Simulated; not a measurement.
# Bands of KZnAs

```xyz
6
Lattice="4.2300 0.0000 0.0000 -2.1150 3.6633 0.0000 0.0000 0.0000 10.2340" Properties=species:S:1:pos:R:3 pbc="T T T"
K     0.0000    0.0000    0.0000
K     0.0000    0.0000    5.1170
Zn    0.0000    2.4422    7.6755
Zn    2.1150    1.2211    2.5585
As    0.0000    2.4422    2.5585
As    2.1150    1.2211    7.6755
```

Atoms are numbered in the order listed.

The cell is COD entry 7221178, as deposited and not checked against the literature; nothing was relaxed.

Level of theory: DFT, PBE, all-electron LAPW, scalar-relativistic.

Numerical set-up: a Γ-centred 8×8×3 k mesh, Fermi–Dirac smearing of 0.05 eV, basis error target 0.5 meV/atom, no spin polarisation.

Points in fractions of the reciprocal vectors of this cell: Γ (0, 0, 0), M (0.5, 0, 0), K (0.333, 0.333, 0), A (0, 0, 0.5), L (0.5, 0, 0.5), H (0.333, 0.333, 0.5). The path joins them by straight lines in the order Γ–M–K–Γ–A–L–H–A–L; legs that retrace an earlier one aren't tabulated. Energies are in eV from the top of the valence band.

List the levels at Γ between -20 and 5.5 eV.

-14.09, -13.99, -13.95 (×4), -10.93, -10.69, -7.10 (×2), -7.10 (×2), -6.89 (×2), -6.88 (×2), -6.84, -6.79, -2.97, -1.58, -0.13 (×2), 0.00 (×2), 0.37, 0.91, 2.24, 4.21 (×2), 4.27, 5.03 (×2).

List the levels at K between -20 and 5.5 eV.

-14.08 (×2), -14.07 (×2), -13.98, -13.95, -9.99 (×2), -7.02 (×2), -6.95 (×2), -6.92 (×2), -6.91, -6.89, -6.49 (×2), -4.73 (×2), -3.17, -2.83, -0.72 (×2), 1.72 (×2), 4.06 (×2), 4.52.

List the levels at H between -20 and 5.5 eV.

-14.08 (×2), -14.07 (×2), -13.97 (×2), -9.99 (×2), -7.02 (×2), -6.95 (×2), -6.92 (×2), -6.90 (×2), -6.49 (×2), -4.73 (×2), -3.00 (×2), -0.70 (×2), 1.60 (×2), 4.72 (×2), 5.29 (×2), 5.30 (×2).

What is the band gap?

0.37 eV, direct at Γ (so small a gap may close at points that the mesh and path miss).

Kohn–Sham gaps of semilocal functionals usually fall short of measured ones.

Time and hardware: the run behind this (6 atoms in its input) took 59 s on 2 threads (processor not recorded). The program was a development build.
